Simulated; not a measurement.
## The polar optical mode of GaP at 30 GPa, worked through

Computed with DFT PBEsol, scalar-relativistic, plane waves, PAW. Plane waves to 420 eV; Γ-centred k mesh 10×10×10; fixed occupations. No spin polarisation. Phonons by linear response, acoustic sum rule imposed.

The cell, relaxed at 30 GPa:
```
CELL_PARAMETERS angstrom
0.00000 2.52785 2.52785
2.52785 0.00000 2.52785
2.52785 2.52785 0.00000
ATOMIC_POSITIONS crystal
Ga 0.00000 0.00000 0.00000
P 0.75000 0.75000 0.75000
```

The real crystal has changed phase below this pressure. The run warned that the force constants aren't converged on this k mesh, so the frequencies and all that is formed from them are rough. The bands were filled as in an insulator; under compression the gap may have closed between mesh points.

Linear response gives ν_TO = 463.5 cm⁻¹, Born charges ±1.752 e (positive on Ga) and ε∞ = 9.927. The primitive cell holds 32.306 Å³, and the masses are 69.723 and 30.974 amu.

Task: Find ν_LO and the static dielectric constant.

Result: The long-wave field adds a restoring force: ω_LO² − ω_TO² = Z*²e²/(ε_vac ε∞ μV). In these units ν_LO² − ν_TO² = 4.92064×10⁷ Z*²/(μ V ε∞) cm⁻², with μ = m₁m₂/(m₁ + m₂) = 21.446 amu: 21950 cm⁻². So ν_LO = √(463.5² + 21950) = 486.6 cm⁻¹, and the run gives 486.6. Lyddane–Sachs–Teller then gives ε0 = ε∞ (ν_LO/ν_TO)² = 10.94, against 10.94 in the run (it forms both from the same three quantities, so the match checks the arithmetic only). Between ν_TO and ν_LO the dielectric function is negative and an undamped crystal reflects fully: a reststrahlen band from 20.6 to 21.6 μm.

Task: What do the Clausius–Mossotti polarisability and the Szigeti charge come to?

Result: With the Lorentz local field, α = (3V/4π)(ε∞ − 1)/(ε∞ + 2) = 5.77 Å³ for the pair, and e_S = 3Z*/(ε∞ + 2) = 0.44 e. The Born charge includes the electrons' response to the dipole's own local field, and e_S takes that enhancement out. The Lorentz field assumes point-like polarisable ions, a poor picture once ε∞ is this large, since the electron clouds then overlap or are shared, so both numbers are formal here.

Task: How strongly does a slow electron couple to the LO mode?

Result: For one isotropic parabolic band, Fröhlich's constant is α_F = (1/ε∞ − 1/ε0) √(m* Ry/ħω_LO), with Ry = 13.606 eV, ħω_LO = 60.3 meV and m* in free-electron masses: α_F = 0.0093 × 15.02 × √m* = 0.14 √m*. The band mass isn't part of this run; for m* = 0.1, 0.3 and 1 it gives 0.04, 0.08, 0.14. In weak coupling the polaron lies α_F ħω_LO below the band edge (5 meV at m* = 0.3) with a mass m*(1 + α_F/6); past α_F of about 5 or 6 that expansion fails. A semilocal functional's ε∞ tends to be too large, which taken alone lowers α_F.

Cost: 1 run of about 0.76 core-minutes, on Intel Xeon Platinum 8488C (Sapphire Rapids) (shared hosts).

The polar character of this mode is modest: the long-range field lifts the longitudinal branch only from 463.5 to 486.6 cm⁻¹, and the lattice raises the dielectric constant only from 9.927 to 10.94. Ga–P bonding is largely covalent, with bonding electrons that polarise easily and screen the field set up by the moving ions. The stiff bond-stretching force also limits how far a static field can displace the sublattices. A Born charge of 1.752 e doesn't contradict this, since it measures the polarisation created by displacement, including charge shifted along the bonds, and not the static charge on an ion. Its sign follows the greater electronegativity of phosphorus.

The same small ionic response puts Fröhlich coupling in the weak regime for all the masses tried. That doesn't make electron–phonon scattering weak overall, because deformation-potential and intervalley processes lie outside this estimate. Nor does a real optical frequency at the zone centre establish dynamical stability, which also depends on modes at other wavevectors.
